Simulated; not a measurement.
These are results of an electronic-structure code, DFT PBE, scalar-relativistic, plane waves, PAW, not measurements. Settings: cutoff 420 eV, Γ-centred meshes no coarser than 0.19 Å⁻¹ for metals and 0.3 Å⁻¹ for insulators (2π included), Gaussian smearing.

These are static lattice energies at zero pressure. Larger cells and other orderings weren't all tried, so the list isn't exhaustive. For metals, differences of a few meV/atom aren't resolved. Magnetic atoms first started from parallel or listed moments, and other orders weren't tried. A dash marks a run without spin. The functional can misorder magnetic and non-magnetic phases.

23 distinct structures were compared, and 2 of them are shown here.

**Question.** Order these relaxed structures of Co by energy, lowest first, with the energy over the lowest of them.
A.

```xyz
4
Lattice="2.4913 0.0000 0.0000 -1.2457 2.1576 0.0000 0.0000 0.0000 8.0936" Properties=species:S:1:pos:R:3 pbc="T T T"
Co    0.0000    0.0000    0.0000
Co    0.0000    1.4384    2.0234
Co    0.0000    0.0000    4.0468
Co    1.2457    0.7192    6.0702
```

B.

```xyz
8
Lattice="4.4639 0.0000 0.0000 0.0000 4.4639 0.0000 0.0000 0.0000 4.4639" Properties=species:S:1:pos:R:3 pbc="T T T"
Co    2.2320    2.2320    2.2320
Co    0.0000    0.0000    0.0000
Co    1.1160    0.0000    2.2320
Co    2.2320    1.1160    0.0000
Co    2.2320    3.3479    0.0000
Co    3.3479    0.0000    2.2320
Co    0.0000    2.2320    3.3479
Co    0.0000    2.2320    1.1160
```

**Answer.** A (0 meV/atom), B (91 meV/atom).

Run times: 49 of the runs behind this (PBE cell relaxation) took 12 s to 44 min of wall time each (median 81 s), on 1 to 4 threads of various AMD EPYC, Arm Neoverse and Intel Xeon processors (where recorded). Some hosts were shared with other jobs. The program was a development build.
